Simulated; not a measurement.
GaAs: the effect of functional

The system is GaAs.

```
As Ga
1.0
     2.71027    0.00000    0.00000
     0.00000    5.33882    0.00000
     0.00000    0.00000    2.85924
As Ga
1 1
Direct
  0.00000 0.00000 0.00061
  0.00000 0.50000 0.64939
```

Measurements of this composition are mostly on another form, of space group No. 216.

The cell isn't the ideal one: volume scaled by 1.04.

Alike in all runs:

```yaml
Program: an electronic-structure code
Task: single point
Potentials_or_basis: all-electron LAPW, scalar-relativistic
Cutoff: 251 eV (chosen from the basis error)
Basis_error_allowed: 0.001 eV/atom
k_mesh: 10 × 5 × 9
Occupations: fermi-dirac, width 0.05 eV
Spin: no spin polarisation
```

```csv
functional,pressure (GPa),largest force (eV/Å)
LDA,-7.1,0.11
PBEsol,-5.5,0.09
r2SCAN,?,?
```

Question: What does the run with functional r2SCAN give?

Answer: Pressure -4.5 GPa; largest force 0.15 eV/Å.

Runs at the PBE level aren't shown here.

Time and hardware: 3 timed runs behind this (inputs of 2 atoms) needed 45 to 51 s of wall time each, on one thread of Arm Neoverse V1. The hosts were shared with other jobs. The program was a development build.
